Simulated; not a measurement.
# Si2Ni: the cost of one run

Method: DFT PBE, scalar-relativistic, plane waves, PAW.

1 further run of the same task is left out (set aside as unsound or not needed).

### 1 The starting structure

Symmetry: Fm-3m, No. 225, cubic system. The conventional cell has a = 5.360 Å, b = 5.360 Å, c = 5.360 Å, α = 90.00°, β = 90.00°, γ = 90.00°. Around Co (site symmetry m-3m) lie 8 Si at 2.32 Å. Si (site symmetry -43m) is surrounded by 4 Co at 2.32 Å.

Coordinates:

```
CELL_PARAMETERS angstrom
0.00000 2.67994 2.67994
2.67994 0.00000 2.67994
2.67994 2.67994 0.00000
ATOMIC_POSITIONS crystal
Co 0.00000 0.00000 0.00000
Si 0.25000 0.25000 0.25000
Si 0.75000 0.75000 0.75000
```

It is the result of an earlier relaxation at this level (volume 12.83 Å³/atom; gap on the mesh: none (metal)).

### 2 The substitution Co → Ni

Si2Ni starts from the relaxed positions of CoSi2, with all lengths scaled by 0.996, a guess from tabulated radii. Atoms that may carry a moment start with parallel spins.

### 3 Quick check of gap, pressure and forces (Si2Ni)

Contents of input.yaml:

```yaml
crystal:
  lattice:
    - [0.0, 2.6697973711, 2.6697973711]
    - [2.6697973711, 0.0, 2.6697973711]
    - [2.6697973711, 2.6697973711, 0.0]
  atoms:
    - { symbol: Ni, position: [0.0, 0.0, 0.0], spin: 2.0 }
    - { symbol: Si, position: [0.25, 0.25, 0.25] }
    - { symbol: Si, position: [0.75, 0.75, 0.75] }
basis:
  ecutwfc: 420
kpoints:
  mp_grid: { grid: [6, 6, 6] }
hamiltonian:
  xc: pbe
scf:
  occupations: { method: gaussian, width: 0.1 }
  lower_state_search: "off"
output:
  forces: true
  stress: true
  eigenvalues: true
  populations: true
magnetization:
  spin_polarized: true
```

The run is started by

```bash
> dft run input.yaml --threads 1 --pin off --max-ram 2560MiB --backend cpu --events-out ev --progress --plain --runs-dir out
```

Q: Estimate wall time and peak memory on 1 thread of Arm Neoverse V2, shared host.

About 3.1 s, with a peak of 0.28 GiB.
